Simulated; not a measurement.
Working through a phonon calculation by linear response of SnS, space group Fm-3m

Program: the DFT code, driven from Python.

At the Python prompt:
```pycon
>>> from pathlib import Path
>>> import dft
>>> from ase import Atoms
>>> import numpy as np
>>> SETTINGS = {
...     "occupations": "fermi_dirac",
...     "width_ev": 0.02,
...     "ecut": 550,
...     "kmesh": (6, 6, 6),
... }
>>> atoms = Atoms(
...     ["Sn", "S"],
...     scaled_positions=[
...         [0.5, 0.5, 0.5],
...         [0.0, 0.0, 0.0],
...     ],
...     cell=[
...         [0.0, 2.9, 2.9],
...         [2.9, 0.0, 2.9],
...         [2.9, 2.9, 0.0],
...     ],
...     pbc=True,
... )
>>> sns = dft.Crystal.from_ase(atoms)
>>> model = (
...     sns.calculation()
...     .functional(dft.Functional.LDA)
...     .occupations(SETTINGS["occupations"], width=SETTINGS["width_ev"])
...     .pseudopotentials("paw")
...     .basis(SETTINGS["ecut"])
...     .kpoints(*SETTINGS["kmesh"])
...     .phonons("dfpt", points=[(0, 0, 0), (0, 0, 0.5)])
... )
>>> outcome = model.run(threads=1, runs_dir="runs")
RunWarning: eigensolver did not converge (k=8): 1 band(s) unlocked after 20 sweeps at ethr=1.00e-12 eV (lowest unlocked band 13, counted from 0; max residual 2.33e-6 eV among the unlocked bands, 2.33e-6 eV over every band); it also stands for any lines of this kind, at other spin channels or k-points, that are folded [...]
>>> ph = outcome.phonons
>>> for q in ph.qpoints:
...     thz = np.asarray(q.omega_inv_cm) / 33.35641
...     print("q = ({:.2f}, {:.2f}, {:.2f})".format(*q.q_frac), np.round(thz, 2) + 0.0, "THz")
...
q = (0.00, 0.00, 0.00) [-1.55 -1.55 -1.55  0.    0.    0.  ] THz
q = (0.00, 0.00, 0.50) [1.9  1.9  4.05 5.55 5.55 6.39] THz
```

What to keep in mind:
- The cell isn't relaxed first, so the values belong to this volume.
- A negative frequency stands for an imaginary mode.
- No non-analytic term is added, so at the zone centre the longitudinal optical modes of a polar crystal aren't split off.
- The starting cell is as deposited in a crystallographic database; the results hold for this polymorph, which needn't be the stable one.
- Warnings are shown shortened and without file and line.
- The structure is taken as given; imaginary modes can come from an unrelaxed or unstable start.
- Run time: 24 s on 1 thread of Arm Neoverse V1 (shared host), peak memory 0.55 GiB.
